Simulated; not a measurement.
NMR crystallography of Al2O3 with an Al vacancy: given against relaxed positions

Start: a supercell of Al2O3 (corundum type, R-3c) built from a measured structure from the Crystallography Open Database (COD), with all atoms left at the host's positions.

Space group R3:H (No. 146); a = 9.5210, c = 12.9956 Å, γ = 120.00°.

| site | Wyckoff | site symmetry | x | y | z |
| --- | --- | --- | --- | --- | --- |
| Al1 | 9b | 1 | 0.1667 | 0.8333 | 0.6855 |
| Al4 | 3a | 3. | 0.0000 | 0.0000 | 0.1478 |
| Al5 | 9b | 1 | 0.1667 | 0.8333 | 0.4812 |
| Al8 | 3a | 3. | 0.0000 | 0.0000 | 0.6478 |
| Al9 | 9b | 1 | 0.8333 | 0.1667 | 0.3145 |
| Al12 | 3a | 3. | 0.0000 | 0.0000 | 0.8522 |
| Al13 | 9b | 1 | 0.8333 | 0.1667 | 0.5188 |
| O16 | 9b | 1 | 0.8200 | 0.9867 | 0.5833 |
| O17 | 9b | 1 | 0.3200 | 0.4867 | 0.5833 |
| O18 | 9b | 1 | 0.1533 | 0.1533 | 0.2500 |
| O19 | 9b | 1 | 0.3200 | 0.9867 | 0.5833 |
| O28 | 9b | 1 | 0.1800 | 0.0133 | 0.4167 |
| O29 | 9b | 1 | 0.6800 | 0.5133 | 0.4167 |
| O30 | 9b | 1 | 0.8467 | 0.8467 | 0.7500 |
| O31 | 9b | 1 | 0.6800 | 0.0133 | 0.4167 |

One atom of each set is listed; the run and its k-mesh use a cell of 39 atoms with edges of 7.00, 7.00, 7.00 Å.

Method: Kohn–Sham DFT, PBE, plane waves and PAW, scalar-relativistic, 420 eV cutoff, Γ-centred 3×3×3 k-points, Fermi–Dirac smearing 0.01 eV, cell charge -3.

The largest force at the start is 4.4 eV/Å. Relaxing the ions at fixed cell moves them by 0.198 Å at most (atom 4, Al) and 0.086 Å rms.

```json
{"site": "Al1", "moved (Å)": "0.055", "first shell before": "6 O at 1.85–1.97 Å", "first shell after": "6 O at 1.82–2.00 Å", "V_zz before (10²¹ V/m²)": "0.87", "η before": "0.55"}
{"site": "Al4", "moved (Å)": "0.198", "first shell before": "6 O at 1.85–1.97 Å", "first shell after": "6 O at 1.86–1.91 Å", "V_zz before (10²¹ V/m²)": "0.22", "η before": "0.00"}
{"site": "Al5", "moved (Å)": "0.037", "first shell before": "6 O at 1.85–1.97 Å", "first shell after": "6 O at 1.77–2.01 Å", "V_zz before (10²¹ V/m²)": "-1.46", "η before": "0.59"}
{"site": "Al8", "moved (Å)": "0.001", "first shell before": "6 O at 1.85–1.97 Å", "first shell after": "6 O at 1.85–1.97 Å", "V_zz before (10²¹ V/m²)": "0.64", "η before": "0.00"}
{"site": "Al9", "moved (Å)": "0.175", "first shell before": "6 O at 1.85–1.97 Å", "first shell after": "6 O at 1.77–2.10 Å", "V_zz before (10²¹ V/m²)": "1.00", "η before": "0.48"}
{"site": "Al12", "moved (Å)": "0.032", "first shell before": "6 O at 1.85–1.97 Å", "first shell after": "6 O at 1.85–1.99 Å", "V_zz before (10²¹ V/m²)": "0.54", "η before": "0.00"}
{"site": "O18", "moved (Å)": "0.137", "first shell before": "3 Al at 1.85–1.97 Å", "first shell after": "3 Al at 1.77–1.86 Å", "V_zz before (10²¹ V/m²)": "-6.01", "η before": "0.61"}
{"site": "O19", "moved (Å)": "0.041", "first shell before": "4 Al at 1.85–1.97 Å", "first shell after": "4 Al at 1.86–2.00 Å", "V_zz before (10²¹ V/m²)": "-2.97", "η before": "0.54"}
{"site": "O28", "moved (Å)": "0.129", "first shell before": "3 Al at 1.85–1.97 Å", "first shell after": "3 Al at 1.77–1.84 Å", "V_zz before (10²¹ V/m²)": "-4.62", "η before": "0.83"}
{"site": "O31", "moved (Å)": "0.062", "first shell before": "4 Al at 1.85–1.97 Å", "first shell after": "4 Al at 1.84–2.02 Å", "V_zz before (10²¹ V/m²)": "-5.22", "η before": "0.47"}
```

Task: What are V_zz and η after the relaxation?

Result: 

```json
{"site": "Al1", "V_zz after": "-0.88", "η after": "0.62", "change of V_zz": "–"}
{"site": "Al4", "V_zz after": "0.24", "η after": "0.00", "change of V_zz": "+0.02"}
{"site": "Al5", "V_zz after": "-1.86", "η after": "0.37", "change of V_zz": "-0.40"}
{"site": "Al8", "V_zz after": "0.58", "η after": "0.00", "change of V_zz": "-0.06"}
{"site": "Al9", "V_zz after": "-1.35", "η after": "0.85", "change of V_zz": "–"}
{"site": "Al12", "V_zz after": "0.88", "η after": "0.00", "change of V_zz": "+0.34"}
{"site": "O18", "V_zz after": "-5.84", "η after": "0.50", "change of V_zz": "+0.17"}
{"site": "O19", "V_zz after": "-3.75", "η after": "0.13", "change of V_zz": "-0.78"}
{"site": "O28", "V_zz after": "-5.36", "η after": "0.65", "change of V_zz": "-0.74"}
{"site": "O31", "V_zz after": "-4.56", "η after": "0.45", "change of V_zz": "+0.66"}
```

The largest change of V_zz along a kept axis is on O19, from -2.97 to -3.75. The whole tensor moves most on Al9, by 1.37 along its most changed direction. In per cent, |V_zz| changes by -9 to +63 on Al, -13 to +26 on O (all sites that start above 0.5, bar those whose gradient vanishes or changes sign or whose main axis turns by over 40°). Where |V_zz| stays above 0.1 and the axes keep their order, η moves most on O19, from 0.54 to 0.13. On Al9, Al1 the largest principal value lies along another axis in the second run, so the two V_zz can't be compared directly. The table leaves out 5 of the 15 sites, with |V_zz| up to 4.73; their tensors move by 0.85 at most along any direction. The statements above cover all sites. The host's own positions weren't relaxed first, so part of the change far from the defect can be the host's relaxation.

The defect repeats with the cell of 39 atoms, so it feels its images: sites between two images don't show the values beside a lone defect, and zeros or small values of η there can come from the images' arrangement. Al and O carry a gradient in the pure host already, so the values there aren't the defect's effect alone. A uniform background compensates the cell's charge.
Before: The neighbours have not yet relaxed around the defect (largest force 4.4 eV/Å), so the values at and beside it are those of a strained start, not of the defect in a real crystal.

Of two timed runs behind this (inputs of 39 atoms), the shorter took 68 s of wall time and the longer 2.8 min, on one thread of Arm Neoverse V1. Launch command: `dft run input.yaml --threads 1 --pin off --max-ram 3072MiB --backend cpu --events-out ev --progress --plain --runs-dir out`. The machines were shared with other jobs. The program was a development build.
